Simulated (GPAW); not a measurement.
# GaP (I-4m2) in GPAW: relaxation of the atoms with PBE

Aim: the relaxation of the atoms of GaP with PBE.

Everything below comes from runs of GPAW 26.7.0. Logs are shortened: lines on timing, memory, paths and dates and some standing lists are left out, and cuts for length are marked. The log counts tension as positive stress, the text compression.

### Step 1. The cell of the first run

The structure is tetragonal, space group I-4m2 (No. 119). Conventional cell: a = 3.854 Å, b = 3.854 Å, c = 5.560 Å, α = 90.00°, β = 90.00°, γ = 90.00°. Around Ga (site symmetry -4m2) lie 4 P at 2.38 Å. P (site symmetry -4m2) has 4 Ga at 2.38 Å as nearest neighbours.

### Step 2. Relaxation of the atoms, PBE (strain = 0.02)

File run.py:

```python
from ase.io import read, write
from ase.optimize import BFGS
from gpaw import GPAW, PW

atoms = read('POSCAR')

calc = GPAW(mode=PW(600),
            xc='PBE',
            kpts={'size': (8, 8, 8), 'gamma': True},
            occupations={'name': 'fermi-dirac', 'width': 0.05},
            nbands=11,
            convergence={'density': 1e-05, 'forces': 0.0001},
            maxiter=150,
            txt='gpaw.txt')
atoms.calc = calc
opt = BFGS(atoms, trajectory='relax.traj', logfile='-')
done = opt.run(fmax=0.02, steps=60)
calc.write('gs.gpw')
write('result.traj', atoms)
print('Converged:', done)
print('Cell:', atoms.cell.cellpar().round(4))
print('Volume:', round(atoms.get_volume(), 4))
print(atoms.get_scaled_positions().round(5))
```

File POSCAR:

```
GaP
1.0
    0.0000000000      2.7252500000      2.7252500000
    2.7797550000      0.0000000000      2.7252500000
    2.7797550000      2.7252500000      0.0000000000
Ga P
1 1
Direct
    0.0000000000      0.0000000000      0.0000000000
    0.7500000000      0.7500000000      0.7500000000
```

Potentials or basis: GPAW PAW data sets (gpaw-data 1.2.1), pw.

Command:

```console
$ OMP_NUM_THREADS=1 python run.py
```

gpaw.txt:

```text
__  _  _
 | _ |_)|_||  |
 |__||  | ||/\| - 26.7.0

Input parameters:
  mode=PW(ecut=600.0),
  convergence={'density': 1e-05, 'forces': 0.0001},
  kpts=MonkhorstPack(size=(8, 8, 8), gamma=True),
  maxiter=150,
  nbands=11,
  occupations=Occupations(name='fermi-dirac', width=0.05),
  xc=XC(name='PBE')

Diagonalizing LCAO Hamiltonian
Converting LCAO to pw mode

                    P

       Ga

Atoms  # Å, Bohr magnetons
|   | symbol |        x |        y |        z |    initial magnetic moments |
|---|--------|----------|----------|----------|-----------------------------|
| 0 |     Ga | 0.000000 | 0.000000 | 0.000000 | ( 0.0000,  0.0000,  0.0000) |
| 1 |      P | 4.169633 | 4.087875 | 4.087875 | ( 0.0000,  0.0000,  0.0000) |

Unit cell  # Å
| periodic |        x |        y |        z |  lengths |    angles |
|----------|----------|----------|----------|----------|-----------|
|      yes | 0.000000 | 2.725250 | 2.725250 | 3.854086 | 59.342830 |
|      yes | 2.779755 | 0.000000 | 2.725250 | 3.892817 | 60.328585 |
|      yes | 2.779755 | 2.725250 | 0.000000 | 3.892817 | 60.328585 |

Number of symmetries: 8
Symmetry operations  # r_c * U_cc + t_c -> r_c
|   | kind |            matrix            |
|---|------|------------------------------|
| 0 |  E   |  1, 0, 0,  0, 1, 0,  0, 0, 1 |
| 1 |  σ   |  1, 0, 0,  0, 0, 1,  0, 1, 0 |
| 2 |  C2  |  0, 1,-1,  1, 0,-1,  0, 0,-1 |
| 3 |  S4  |  0, 1,-1,  0, 0,-1,  1, 0,-1 |
| 4 |  S4  |  0,-1, 1,  1,-1, 0,  0,-1, 0 |
| 5 |  C2  |  0,-1, 1,  0,-1, 0,  1,-1, 0 |
| 6 |  σ   | -1, 0, 0, -1, 1, 0, -1, 0, 1 |
| 7 |  C2  | -1, 0, 0, -1, 0, 1, -1, 1, 0 |

BZ-sampling:
  Number of BZ points: 512
  Number of IBZ points: 59

  Monkhorst-Pack size: [8, 8, 8]
  Monkhorst-Pack shift: [0.0625, 0.0625, 0.0625]

K-points  # in reciprocal-cell coordinates
|     |                                coordinates |     weight |
|-----|--------------------------------------------|------------|
|   0 | (  0.00000000,   0.00000000,   0.00000000) | 0.00195312 |
|   1 | (  0.00000000,   0.12500000,   0.12500000) | 0.00390625 |
|   2 | (  0.00000000,   0.25000000,   0.25000000) | 0.00390625 |
|   3 | (  0.00000000,   0.37500000,   0.37500000) | 0.00390625 |
|   4 | (  0.00000000,   0.50000000,   0.50000000) | 0.00195312 |
|   5 | (  0.12500000,   0.12500000,   0.00000000) | 0.00781250 |
|   6 | (  0.12500000,   0.12500000,   0.12500000) | 0.01562500 |
|   7 | (  0.12500000,   0.25000000,   0.12500000) | 0.01562500 |
|   8 | (  0.12500000,   0.25000000,   0.25000000) | 0.01562500 |
|   9 | (  0.12500000,   0.37500000,   0.25000000) | 0.01562500 |
| ... |                                            |            |
|  58 | (  0.50000000,   0.50000000,   0.50000000) | 0.00781250 |

Plane wave coefficients: 1391
Cutoff: 600.0 eV

Spin-components: 1 (collinear spins)
Bands:           11
Projectors:      10
Spin-degeneracy: 2
Datatype:        complex128

Parallelization:
  kpt:    1
  domain: 1
  band:   1

Density:
  Valence electrons: 8.0
  Components: 1
  Grid points: [24 24 24]
  Charge: 0.0  # |e|

Potential:
  Grid points: [24 24 24]

species:
  Ga:
    name:    Gallium
    Z:       31.0
    valence: 3
    core:    28
    charge:  0.0  # [|e|]
    compensation charges:
      type: gauss
      rc: 0.37  # [Å]
      lmax: 2
    cutoffs:
      filter: 2.06  # [Å]
      core: 4.17  # [Å]
    projectors
    | kind |    occ | energy [eV] | rcut [Å] |
    |------|--------|-------------|----------|
    |   4s |  2.000 |      -8.945 |    1.164 |
    |   4p |  1.000 |      -2.580 |    1.164 |
    |    s |        |      18.266 |    1.164 |
    |    p |        |      24.631 |    1.164 |
    |    d |        |       0.000 |    1.164 |

    Using partial waves for Ga as LCAO basis

  P:
    name:    Phosphorus
    Z:       15.0
    valence: 5
    core:    10
    charge:  0.0  # [|e|]
    compensation charges:
      type: gauss
      rc: 0.30  # [Å]
      lmax: 2
    cutoffs:
      filter: 1.69  # [Å]
      core: 1.81  # [Å]
    projectors
    | kind |    occ | energy [eV] | rcut [Å] |
    |------|--------|-------------|----------|
    |   3s |  2.000 |     -13.968 |    0.953 |
    |   3p |  3.000 |      -5.506 |    0.953 |
    |    s |        |      13.244 |    0.953 |
    |    p |        |      21.705 |    0.953 |
    |    d |        |       0.000 |    0.953 |

    Using partial waves for P as LCAO basis

Reference energy: -62187.585188  # eV

eigensolver:
  PPCG
  Converge bands: occupied
  niter=2

density mixing:
  MSR1-Mixer
  Pratt-step length: 0.05
  Maximum mixing coefficient: 0.75
  Old densities: 10
  SVD Regularization: 0.005
  Good broyden scale: 1.0
  Trust region scale: 1.0
  Backstep threshold: 4.0
  History deletion threshold: 6.0
  Fourier metric: weight=20.0, sigma=0.015

occupation numbers:
  Fermi-Dirac:
    width: 0.0500  # eV

poisson solver:
  ecut: 4800.0  # eV

xc functional:
  name: PBE with 2 nearest neighbor stencil

convergence criteria:
- Maximum integral of absolute [dens]ity change: 1e-05 electrons / valence electron
- Maximum change in the atomic [forces] across last 2 cycles: 0.0001 eV/Ang OR
Maximum error relative to the maximum force is below inf
- Maximum [total energy] change in last 3 cyles: 0.0005 eV / valence electron
- Maximum integral of absolute [eigenst]ate change: 4e-08 eV^2 / valence electron
maximum number of iterations: 150

SCF iterations
|iter     | |      energy | eigst |  dens |force |
|---------|-|-------------|-------|-------|------|
|iter:   1| |   -9.231784 | -0.29 |       |      |
|iter:   2| |   -9.197835 | -2.35 | -0.84 |      |
|iter:   3| |   -9.051969 | -1.90 | -0.87 |      |
|iter:   4| |   -9.053081 | -3.49 | -1.52 |      |
|iter:   5| |   -9.053335c| -4.35 | -2.05 |      |
|iter:   6| |   -9.053371c| -5.64 | -2.80 |      |
|iter:   7| |   -9.053372c| -7.22 | -3.82 |      |
|iter:   8| |   -9.053372c| -7.61c| -4.40 |      |
|iter:   9| |   -9.053372c| -8.65c| -5.34c|      |
|iter:  10| |   -9.053372c| -9.20c| -5.89c|-16.47c|

Converged in 10 steps
Energy contributions relative to reference atoms: (reference = -62187.585188)

Energy contributions:
  Kinetic:          22.013569
  Coulomb:         -19.437444
  Zero:              0.014231
  External:          0.000000
  Xc:              -11.643728
  Entropy:          -0.000000
  Spinorbit:         0.000000
  ----------------------------
  Free energy:      -9.053372
  Extrapolated:     -9.053372

dipole moment: (-11.089314, -10.871876, -10.871876)  # |e|*Ang

Fermi level: 5.550
Eigenvalues  # (at kpt = [0.000, 0.000, 0.000])
| band index |      eig [eV] | occ [0-2] |
|------------|---------------|-----------|
|          0 |        -7.568 |     2.000 |
|          1 |         4.672 |     2.000 |
|          2 |         4.785 |     2.000 |
|          3 |         4.785 |     2.000 |
|          4 |         6.473 |     0.000 |
|          5 |         8.669 |     0.000 |
|          6 |         8.669 |     0.000 |
|          7 |         8.713 |     0.000 |
|          8 |        13.531 |     0.000 |
|          9 |        14.248 |     0.000 |
|         10 |        14.593 |     0.000 |

Gap: 1.603 eV
Transition (v -> c):
  (s=0, k=0, n=3, [0.00, 0.00, 0.00]) -> (s=0, k=35, n=4, [0.38, 0.38, 0.00])
Direct/indirect transitions are different
Direct gap: 1.687 eV
Transition at: (s=0, k=0, n=3, [0.00, 0.00, 0.00])

Forces  # eV/Ang
|        x |        y |        z |
|----------|----------|----------|
|  0.00000 |  0.00000 |  0.00000 |  # Ga   0
| -0.00000 | -0.00000 | -0.00000 |  # P    1

# Writing to gs.gpw (mode='')
```

stdout:

```text
Step          Energy          fmax
BFGS:    0       -9.053372        0.000000
Converged: True
Cell: [ 3.8541  3.8928  3.8928 59.3428 60.3286 60.3286]
Volume: 41.2904
[[0.   0.   0.  ]
 [0.75 0.75 0.75]]
```

It took 20 s on 1 thread of Arm Neoverse V1, shared host; peak memory 0.16 GiB.

Results:

- Free energy: -9.0534 eV
- Band gap on the k mesh: 1.60 eV, indirect (least direct gap 1.69 eV)

Final structure:
```
Ga P
1.0
     0.00000    2.72525    2.72525
     2.77976    0.00000    2.72525
     2.77976    2.72525    0.00000
Ga P
1 1
Direct
  0.00000 0.00000 0.00000
  0.75000 0.75000 0.75000
```

Caveat: the density grid can change from cell to cell, which puts small steps into energies and stress; the relaxation stopped at its first step, so nothing moved; the real-space grid changes only in steps as the cell moves.
